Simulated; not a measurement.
Start of a relaxation of SnCl₂:

```
Sn Cl
1.0
     5.57366    0.00000    0.00000
    -2.78683    4.82693    0.00000
     0.00000    0.00000    3.74242
Sn Cl
1 2
Cartesian
  0.0000 0.0000 3.3305
  0.0000 3.2180 1.4930
  2.7868 1.6090 1.4930
```

All numbers below come from DFT PBE, scalar-relativistic, plane waves, PAW. Cutoff 420 eV, Gaussian smearing, Γ-centred meshes. Cell and atoms relax first on a coarse mesh and then on a converged one. In between, the cell is made exact in the group found at 0.06 Å. The steps can't lower the symmetry of their start. No spin polarisation.

A guess keeps its type if space group and coordination stay and the shape of the cell changes little (axis ratios within about 15 %, angles within 6°); the volume may change.

Question: Does this structure survive the relaxation?

Answer: It doesn't keep its type. The symmetry stays P6mm (No. 183). The volume per atom grows by 63.8 %, from 33.6 to 55.0 Å³. The shortest distance goes from 3.22 Å (Cl–Cl) to 3.00 Å (Sn–Cl and Cl–Cl). The ratio c/a of the conventional cell changes by a factor of 2.03. Counting neighbours within 15 % of an atom's shortest distance, the start has Cl 3, Sn 14 and the end Cl 6, Sn 6. In detail, at the end Sn is surrounded by 6 Cl at 3.00 Å; Cl has 3 Cl at 3.00 Å and 3 Sn at 3.00 Å.

```yaml
crystal:
  lattice:
    - [5.19175, 0.00000, 0.00000]
    - [-2.59588, 4.49619, 0.00000]
    - [0.00000, 0.00000, 7.06303]
  atoms:
    - { symbol: Sn, position: [0.00000, 0.00000, 0.55931] }
    - { symbol: Cl, position: [0.33333, 0.66667, 0.56426] }
    - { symbol: Cl, position: [0.66667, 0.33333, 0.56426] }
```

The last run used a 6×6×4 mesh (in the run's order of axes) for its 3-atom cell and Gaussian smearing of 0.02 eV. No dispersion correction is applied, so the spacing and binding between layers, chains or molecules are poorly described. Symmetry constrained the relaxation, so the result can be a saddle point. Another cell of SnCl2 relaxed alike, in Pnma (a cell as deposited in COD), lies 0.49 eV/atom lower, so this cell isn't the stable form at this level.

Wall-clock times, where recorded: PBE single point (3 atoms), 2.7 s; PBE cell relaxation (4 runs, 3 to 12 atoms), 9.8 s to 5 min each. They ran on one thread of Intel Xeon Platinum 8488C (Sapphire Rapids). Launch command: `dft run input.yaml --threads 1 --pin off --max-ram 2560MiB --backend cpu --events-out ev --progress --plain --runs-dir out`. The times give a sense of scale, and aren't a controlled comparison. The hosts were shared with other jobs. The program was a development build.
